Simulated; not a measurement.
MnS: the effect of functional

MnS:

```
Mn S
1.0
     0.00000    2.52198    2.52198
     2.52198    0.00000    2.52198
     2.52198    2.52198    0.00000
Mn S
1 1
Direct
  0.00000 0.00000 0.00000
  0.75000 0.75000 0.75000
```

The cell is a database's computed one.

The cell isn't the ideal one: volume scaled by 1.06.

Alike in all runs:

| Quantity | Value |
| --- | --- |
| Program | unnamed code |
| Task | single point |
| Potentials or basis | all-electron LAPW, scalar-relativistic |
| Basis error allowed | 0.001 eV/atom |
| k mesh | 9 × 9 × 9 |
| Occupations | fermi-dirac, width 0.05 eV |
| Spin | collinear spin, ferromagnetic start |
| Starting moments | [4.0, 0.0] μB |

| functional | cutoff | pressure (GPa) | moment (μB) |
| --- | --- | --- | --- |
| LDA | 328 eV (chosen from the basis error) | -13.5 | 0.25 |
| PBEsol | 327 eV (chosen from the basis error) | -10.0 | 0.30 |
| r2SCAN | 327 eV (chosen from the basis error) | ? | ? |

**Question.** What does the run with functional r2SCAN give?

**Answer.** Pressure 28.6 GPa; moment 4.14 μB.

Caveats: the moment fell far below its start of 4 μB, so a state of higher moment may lie lower in energy (some runs); the starting moments weren't kept (some runs); a cell with one magnetic atom can't hold antiferromagnetic order, which such compounds often take (some runs).

Wall time of the runs with 2 atoms in the input: PBEsol single point, 17 s; LDA single point, 19 s; r2SCAN single point, 26 s. They ran on 2 threads of AMD EPYC 7R43 (Zen 3). Launch command: `dft run input.yaml --threads 2 --pin off --max-ram 6144MiB --backend cpu --events-out ev --progress --plain --runs-dir out`. This isn't a like-for-like benchmark. The hosts were shared with other jobs. The program was a development build.
